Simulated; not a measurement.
Crystal: MoP2.

```
CELL_PARAMETERS angstrom
1.58170 -5.59848 0.00000
1.58170 5.59848 0.00000
0.00000 0.00000 4.99442
ATOMIC_POSITIONS crystal
Mo 0.09353 0.90647 0.99907
Mo 0.90647 0.09353 0.49907
P 0.70035 0.29965 0.69571
P 0.29965 0.70035 0.19571
P 0.43088 0.56912 0.88023
P 0.56912 0.43088 0.38023
```

The cell is a database's computed one.

```yaml
Program: an electronic-structure code
Task: single point
Functional: PBE
Potentials_or_basis: built-in PAW
Cutoff: "420 eV (not typed: the program's choice for these potentials)"
k_mesh: 9 × 9 × 6
Occupations: fermi-dirac, width 0.05 eV
Spin: no spin polarisation
```

On this cell: pressure 1.3 GPa; largest force 0.327 eV/Å; band gap on the k mesh none (metal or under the smearing width).

The same run follows on a disturbed copy (atoms moved at random, drawn with an rms of 0.05 Å):

```
Mo P
1.0
     1.58170   -5.59848    0.00000
     1.58170    5.59848    0.00000
     0.00000    0.00000    4.99442
Mo P
2 4
Direct
  0.08706 0.90370 0.99884
  0.90240 0.08865 0.49442
  0.69599 0.29372 0.70445
  0.29346 0.69775 0.20262
  0.40803 0.54642 0.87910
  0.57709 0.43623 0.38911
```

Task: What changes?

Result: The energy (extrapolated to zero smearing) moves by +8.1 meV/atom; pressure 1.1 GPa; largest force 0.671 eV/Å; band gap on the k mesh none (metal or under the smearing width).

Forces on the atoms (eV/Å):
```
Mo  -0.143 -0.343  0.365
Mo  -0.074  0.028  0.621
P   -0.006 -0.315 -0.112
P   -0.001  0.047 -0.560
P    0.487  0.376  0.268
P   -0.263  0.205 -0.581
```

Stress tensor (GPa, compression positive):
```
 0.84  0.78  0.06
 0.78  1.78 -0.90
 0.06 -0.90  0.53
```

Of two timed runs behind this (PBE single point; inputs of 6 atoms), the shorter took 13 s of wall time and the longer 30 s, on 2 threads of Arm Neoverse V1. Launch command: `dft run input.yaml --threads 2 --pin off --max-ram 5120MiB --backend cpu --events-out ev --progress --plain --runs-dir out`. The hosts were shared with other jobs. The program was a development build.
